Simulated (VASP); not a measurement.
Runs of VASP 6.6.1 on Mn. The structure is cubic, space group Im-3m (No. 229). The conventional cell has a = 3.081 Å, b = 3.081 Å, c = 3.081 Å, α = 90.00°, β = 90.00°, γ = 90.00°. Mn (site symmetry m-3m) is surrounded by 8 Mn at 2.67 Å. This isn't the form of Mn at room conditions, which is a 58-atom cubic cell.

```tsv
task	level	potentials or basis	spin	U	fixed moment (μB)	cell	cutoff (eV)	smearing	LDAUTYPE	hund's J	gap on the mesh (eV)	pressure (GPa)	moment (μB)
band structure	revPBE+D3(BJ)+U	VASP PAW PBE potentials, release 64 (Mn_pv)	collinear, random start	Mn d U = 3.5 eV, J = 0.5 eV	-	cell strained at random at fixed volume	520	fermi-dirac 0.1 eV	2	0.5	-	-	4.01
single point	PBE	VASP PAW PBE potentials, release 64 (Mn_pv)	collinear, ferromagnetic start	-	-	as given	520	fermi-dirac 0.05 eV	-	-	none	-10.2	3.05
single point	PBE	VASP PAW PBE potentials, release 64 (Mn_pv)	collinear, ferromagnetic start	-	-	as given	520	gaussian 0.05 eV	-	-	none	(b)	(a)
single point	PBE	VASP PAW PBE potentials, release 64 (Mn_GW)	collinear, ferromagnetic start	-	-	as given	550	gaussian 0.1 eV	-	-	none	-34.5	1.48
electron localisation function	PBEsol+D3+U	VASP PAW PBE potentials, release 54 (Mn)	collinear, random start	Mn d U = 5 eV, J = 0.5 eV	0	volume scaled by 1.25	500	methfessel-paxton 0.1 eV	1	0.5	-	-10.5	0.00
relaxation of the atoms	PBEsol+U	VASP PAW PBE potentials, release 54 (Mn_pv)	collinear, ferromagnetic start	Mn d U = 6.2 eV, J = 0.5 eV	-	atoms relaxed from: cell strained at random at fixed volume	520	gaussian 0.01 eV	1	0.5	none	25.1	4.27
```

Alike in all rows: k mesh 12 × 12 × 12.

Estimate the missing entries.

(a) 3.07; (b) -9.9.

Caveats: the PAW data sets were made with another functional, which shifts forces and pressure a little (some runs); the U is typed as a test and isn't derived for this compound (some runs); pairwise dispersion overbinds metals, which lowers pressure and volume (some runs); the pressure on the cell as given is tens of GPa (some runs); the moment is held away from its start (some runs); the total moment is fixed, so each spin has its own Fermi level (some runs).

A gap of «none» marks a metal or a gap under the smearing width.

The runs don't all hold the same shells in valence.

Run times: 6 timed runs behind this took 24 s to 5.2 min of wall time each (median 93 s), on one MPI rank of various Intel Xeon processors. Among them: PBE single point (3 runs), 24 s to 5.2 min each; PBEsol+U relaxation, 2.5 min; revPBE+D3(BJ)+U band structure, 3.3 min. This isn't a like-for-like benchmark. The hosts were shared with other jobs, which can slow a run.
